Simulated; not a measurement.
Run record: HoAs

System: HoAs, a measured crystal structure (space group Fm-3m); the cell holds 2 atoms. Source: COD entry 1008984; it may be a high-temperature, high-pressure or metastable form.

The calculation used an electronic-structure code, DFT, PBE, PAW, plane waves, scalar-relativistic.

Input:

```yaml
crystal:
  lattice:
    - [0.0, 2.8845, 2.8845]
    - [2.8845, 0.0, 2.8845]
    - [2.8845, 2.8845, 0.0]
  atoms:
    - { symbol: Ho, position: [0.5, 0.5, 0.5] }
    - { symbol: As, position: [0.0, 0.0, 0.0] }
hamiltonian:
  xc: pbe
  pseudopotentials: { kind: paw }
basis:
  ecutwfc: 420
kpoints:
  mp_grid: { grid: [7, 7, 7] }
scf:
  occupations: { method: gaussian, width: 0.02 }
  lower_state_search: "off"
  algorithm: density_mixing
  max_iter: 60
  mixing: { algorithm: msr1, preconditioner: ldos }
output:
  forces: true
  stress: true
```

Command:
```sh
dft run input.yaml --threads 2 --pin off --max-ram 5120MiB --backend cpu --events-out ev --progress --plain --runs-dir out
```

Output (shortened):

```
band count auto-derived: 23 (N_el = 36.0; filled up to band 18; 22 by the electrons, moments and atoms)
Pseudopotentials: kind: paw
Pseudopotential: Ho, paw, valence charge 21, recommended cutoff 420 eV (normal), Ho.paw
Pseudopotential: As, paw, valence charge 15, recommended cutoff 420 eV (normal), As.paw
Functional definition: PBE
Crystal: 2 atoms, lattice volume = 48.000 Å³
Basis set: ecut = 420 eV, 941 PW (Γ), exchange–correlation on 60×60×60 points (8 copies of the dense FFT grid, shifted against one another)
Bands: 23, of which v1, the nominal top of the filled ones, is band 18 counted from 1 (17 counted from 0)
Symmetry: 48 space group operations
Space group: Fm-3m (ITA 225), of the structure as read, at distance tolerance 3.6e-5 Å
k-points: 20 of 343
Non-local potential: Ho, projectors of the file, l = 0: 3, l = 1: 2, l = 2: 2, l = 3: 3
Non-local potential: As, projectors of the file, l = 0: 2, l = 1: 2, l = 2: 3, l = 3: 1
Initial density: superposition of atomic densities (neutral atoms: chi_scale 0, normalization atom), corrected by the library's trained network
Initial wavefunctions: pseudopotential atomic-orbital guess
Functional: x = pbe(κ = 0.804, μ = 0.2195149727645171), c = pbe(β = 0.06672455060314922)
SCF iter   1: F=—  HF=-16175.256752 eV  |F-HF|=—  |Δ(HF+E_count)|=         —  Δρ=8.05e-3  dr2=2.23e-2  ethr=1.77e-3  ⟨swp⟩=5.4  Hψ=1894  notcnv=0
SCF iter   2: F=—  HF=-16175.303860 eV  |F-HF|=—  |Δ(HF+E_count)|=   4.71e-2  Δρ=2.22e-2  dr2=3.75e-2  ethr=6.19e-5  ⟨swp⟩=2.5  Hψ=840  notcnv=0  defer=13
SCF iter   3: F=—  HF=-16175.274524 eV  |F-HF|=—  |Δ(HF+E_count)|=   2.93e-2  Δρ=1.66e-2  dr2=2.11e-2  ethr=6.19e-5  ⟨swp⟩=2.0  Hψ=528  notcnv=0  defer=13
SCF iter   4: F=—  HF=-16175.263643 eV  |F-HF|=—  |Δ(HF+E_count)|=   1.09e-2  Δρ=9.62e-3  dr2=8.40e-3  ethr=5.85e-5  ⟨swp⟩=1.8  Hψ=478  notcnv=0  defer=13
SCF iter   5: F=—  HF=-16175.257265 eV  |F-HF|=—  |Δ(HF+E_count)|=   6.38e-3  Δρ=8.87e-4  dr2=9.83e-5  ethr=2.33e-5  ⟨swp⟩=1.9  Hψ=484  notcnv=0  defer=13
SCF iter   6: F=—  HF=-16175.257242 eV  |F-HF|=—  |Δ(HF+E_count)|=   2.24e-5  Δρ=8.34e-4  dr2=2.80e-4  ethr=2.73e-7  ⟨swp⟩=2.0  Hψ=618  notcnv=0  defer=13
SCF iter   7: F=—  HF=-16175.257228 eV  |F-HF|=—  |Δ(HF+E_count)|=   1.39e-5  Δρ=2.17e-4  dr2=2.31e-5  ethr=2.73e-7  ⟨swp⟩=1.0  Hψ=447  notcnv=0  defer=13
SCF iter   8: F=—  HF=-16175.257232 eV  |F-HF|=—  |Δ(HF+E_count)|=   3.53e-6  Δρ=3.12e-4  dr2=4.35e-5  ethr=6.42e-8  ⟨swp⟩=1.3  Hψ=464  notcnv=0  defer=13
SCF iter   9: F=—  HF=-16175.257230 eV  |F-HF|=—  |Δ(HF+E_count)|=   2.01e-6  Δρ=9.60e-5  dr2=2.90e-6  ethr=6.42e-8  ⟨swp⟩=1.0  Hψ=447  notcnv=0  defer=13
SCF iter  10: F=—  HF=-16175.257230 eV  |F-HF|=—  |Δ(HF+E_count)|=   2.61e-7  Δρ=1.49e-5  dr2=1.02e-7  ethr=2.78e-10  ⟨swp⟩=4.0  Hψ=1995  notcnv=0
SCF iter  11: F=—  HF=-16175.257230 eV  |F-HF|=—  |Δ(HF+E_count)|=   1.98e-8  Δρ=2.07e-5  dr2=1.84e-7  ethr=2.78e-10  ⟨swp⟩=4.0  Hψ=1574  notcnv=0
SCF iter  12: F=-16175.257230 eV  HF=-16175.257230 eV  |F-HF|=6.04e-8  |Δ(HF+E_count)|=   4.17e-9  Δρ=1.16e-5  dr2=1.44e-8  ethr=2.78e-10  ⟨swp⟩=3.0  Hψ=1669  notcnv=0
SCF 1 converged in 12 iterations: F = -16175.257230 eV  dr2 = 1.44e-8
  greatest PAW one-centre occupation: 0.999 electrons in one spin orbital (limit 2), on the As atom at site 1 (counted from 0), in its partial waves of l = 2
SCF converged after 12 iterations
Free energy (F): -16175.257230 eV
Harris-Foulkes:  -16175.257230 eV  (|F-HF|=6.04e-8)
Internal energy: -16175.248772 eV  (E = F + TS)
E sigma→0 (E₀):  -16175.253001 eV
Entropy (-TS):   -0.008458 eV (-4.229 meV/atom)
Fermi energy:    11.907608 eV
--- Per-component energies (eV) ---
  E_band       = -163.426132
  E_kinetic    = 476.087092
  E_local      = -5347.310821  (includes V_loc(G=0)·N_el)
  E_nonlocal   = -36.577491
  E_hartree    = 2516.378049
  E_xc         = -274.870012
  E_vxc        = -303.978327  (∫ρ·V_xc dr)
  E_paw        = -8841.301619  (= ΣΔE_a)
  E_vpaw       = 15.591785  (= ΣTr[D̂ρ^β])
  E_aug_tail   = 0.000046  (compensation charges beyond the density's cutoff)
  E_ewald      = -4667.654016
  E_smearing   = -0.008458  (= −TS)
  E_closure    = 0.000000  (closes the sum)
  Σ components = -16175.257230   (vs F -16175.257230, Δ=0.00e0)
--- Forces (eV/Å), atoms counted from 1 ---
  atom   1  Ho     0.00000000    -0.00000000    -0.00000000
  atom   2  As    -0.00000000    -0.00000000    -0.00000000
  max |Σ_I F_I| component: 6.16e-29 eV/Å
--- Stress (GPa, compression-positive) ---
        1.444886       0.000000      -0.000000
       -0.000000       1.444886      -0.000000
       -0.000000      -0.000000       1.444886
  P = ⅓ Tr σ = 1.4449 GPa (14.449 kbar)
```

Spin–orbit coupling is left out, so orbital moments of the f shell are missing. A semilocal functional without U tends to delocalise d and f electrons. Spin is off, though the compound may be magnetic.

The run took 0.42 s on 2 threads of AMD EPYC 9R45 96-Core Processor (Zen 5), with other jobs on the host, peak memory 0.37 GiB.
